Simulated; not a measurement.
## How much do the gradients of B₆As depend on the method?

Cell: a Materials Project structure (computed, not necessarily an observed phase), taken as it stands.

```yaml
crystal:
  lattice:
    - [3.06842, 1.77155, 3.96494]
    - [-3.06842, 1.77155, 3.96494]
    - [0.00000, -3.54311, 3.96494]
  atoms:
    - { symbol: B, position: [0.01529, 0.01529, 0.32488] }
    - { symbol: B, position: [0.01529, 0.32488, 0.01529] }
    - { symbol: B, position: [0.82186, 0.27249, 0.82186] }
    - { symbol: B, position: [0.82186, 0.82186, 0.27249] }
    - { symbol: B, position: [0.27249, 0.82186, 0.82186] }
    - { symbol: B, position: [0.72751, 0.17814, 0.17814] }
    - { symbol: B, position: [0.17814, 0.72751, 0.17814] }
    - { symbol: B, position: [0.17814, 0.17814, 0.72751] }
    - { symbol: B, position: [0.98471, 0.67512, 0.98471] }
    - { symbol: B, position: [0.98471, 0.98471, 0.67512] }
    - { symbol: B, position: [0.67512, 0.98471, 0.98471] }
    - { symbol: B, position: [0.32488, 0.01529, 0.01529] }
    - { symbol: As, position: [0.60055, 0.60055, 0.60055] }
    - { symbol: As, position: [0.39945, 0.39945, 0.39945] }
```

Atoms are numbered from 1 in the order listed; like atoms form one site, named after its first atom.

First run. All values are calculated (DFT, PBE, plane waves and PAW, scalar-relativistic, 420 eV cutoff, Γ-centred 6×6×6 k-points, Fermi–Dirac smearing 0.05 eV), not measured.

| site | atom | V_zz (10²¹ V/m²) | η |
| --- | --- | --- | --- |
| B1 | 1 | -1.25 | 0.25 |
| B3 | 3 | 0.28 | 0.66 |
| As | 13 | 18.77 | 0.00 |

Second run. The same atoms and settings, except that the functional is r2SCAN and the cutoff is 500 eV.

Q: Given the first result, estimate the second.

A: 

| site | atom | V_zz | η | change of V_zz |
| --- | --- | --- | --- | --- |
| B1 | 1 | -1.26 | 0.25 | -0.01 |
| B3 | 3 | 0.30 | 0.63 | +0.02 |
| As | 13 | 19.56 | 0.00 | +0.79 |

The largest change of V_zz is on As, from 18.77 to 19.56. In per cent, |V_zz| changes by +1 on B, +4 on As (all sites that start above 0.5).

Timing: of two timed runs behind this (inputs of 14 atoms), the shorter needed 23 s of wall time and the longer 42 s, on one thread of Intel Xeon Platinum 8259CL (Skylake/Cascade Lake). Launch command: `dft run input.yaml --threads 1 --pin off --max-ram 2560MiB --backend cpu --events-out ev --progress --plain --runs-dir out`. The hosts were shared with other jobs. The program was a development build.
